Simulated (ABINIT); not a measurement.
# TiZn3 in ABINIT: convergence with tolvrs

Crystal: TiZn3.

```xyz
4
Lattice="3.8808 0.0000 0.0000 0.0000 3.8808 0.0000 0.0000 0.0000 3.8808" Properties=species:S:1:pos:R:3 pbc="T T T"
Zn    1.9404    0.0000    1.9404
Zn    1.9404    1.9404    0.0000
Zn    0.0000    1.9404    1.9404
Ti    0.0000    0.0000    0.0000
```

The cell comes from a database or a generator and needn't be the stable form of this composition.

| Item | Value |
| --- | --- |
| Program | ABINIT 10.8.3 (patched build) |
| Task | single point |
| Functional | PBEsol |
| Potentials or basis | JTH PAW PBE v2.0 |
| Cutoff | 599 eV |
| k mesh | 7 × 7 × 7 |
| Occupations | cold (ABINIT), width 0.05 eV |
| Spin | no spin polarisation |

These are the settings of the first run; the series varies tolvrs, with any setting tied to it.

Hardware: 1 thread of Arm Neoverse V1 (shared host).

| tolvrs | energy less the tightest run (meV/atom) | pressure (GPa) | SCF cycles | CPU time (s) | peak memory (GiB) |
| --- | --- | --- | --- | --- | --- |
| 0.01 | 0.36 | -2.81 | 10 | 47 | 0.14 |
| 0.001 | 0.03 | -3.24 | 13 | 59 | 0.13 |
| 0.0001 | 0.00 | -2.37 | 25 | 110 | 0.13 |
| 1e-05 | 0.00 | -2.41 | 26 | 110 | 0.13 |
| 1e-06 | 0.00 | -2.46 | 30 | 130 | 0.13 |
| 1e-08 | 0.00 | -2.44 | 34 | 140 | 0.13 |
| 1e-10 | 0.00 | -2.44 | 37 | 160 | 0.13 |
| 1e-13 | 0.00 | -2.44 | 42 | 180 | 0.13 |

Against the tightest run, the energy stays within 1 meV/atom from 0.01 on; the pressure stays within 0.1 GPa from 0.0001 on. The tightest run that finished is the yardstick and may itself not be fully converged.

Caveat, for the tightest run too: the PAW data sets were made with another functional, which shifts forces and pressure a little.
